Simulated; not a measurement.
Ag2S:

```
Ag S
1.0
     0.00000    3.12399    3.12399
     3.12399    0.00000    3.12399
     3.12399    3.12399    0.00000
Ag S
2 1
Direct
  0.25000 0.25000 0.25000
  0.75000 0.75000 0.75000
  0.00000 0.00000 0.00000
```

The cell is a database's computed one.

Base run:

```yaml
Program: an electronic-structure code
Functional: r2SCAN
Potentials_or_basis: built-in PAW
Cutoff: "500 eV (not typed: the program's choice for these potentials)"
k_mesh: 7 × 7 × 7
Occupations: fermi-dirac, width 0.05 eV
Spin: no spin polarisation
```

Its results: band gap on the k mesh none (metal or under the smearing width); pressure -1.8 GPa.

Question: After a change of settings the same cell gave: band gap on the k mesh none (metal or under the smearing width); pressure -8.1 GPa. Which change was it?
A. functional from r2SCAN to BLYP; cutoff from 500 eV (not typed: the program's choice for these potentials) to 420 eV (not typed: the program's choice for these potentials)
B. functional from r2SCAN to PBE; cutoff from 500 eV (not typed: the program's choice for these potentials) to 420 eV (not typed: the program's choice for these potentials)
C. functional from r2SCAN to LDA; cutoff from 500 eV (not typed: the program's choice for these potentials) to 420 eV (not typed: the program's choice for these potentials)
D. functional from r2SCAN to PBE; cutoff from 500 eV (not typed: the program's choice for these potentials) to 420 eV (not typed: the program's choice for these potentials); occupations from fermi-dirac, width 0.05 eV to gaussian, width 0.011 eV

Answer: C.

Caveats: the PAW data sets come from PBE, with cores solved anew for the run's functional, which leaves a small shift of forces and pressure.

Cost: 9 timed runs behind this (inputs of 3 atoms) needed 0.34 to 2.3 s of wall time each (median 1.4 s), on 2 threads of AMD EPYC 9R45 (Zen 5) or Intel Xeon Platinum 8488C (Sapphire Rapids). For example: PBE single point (2 runs), 0.34 to 0.65 s each; BLYP band structure, 1.1 s; LDA band structure, 1.6 s; PBE band structure, 2.1 s; r2SCAN band structure, 2.1 s. Each time covers all that its run computed. The hosts were shared, and the program was a development build.
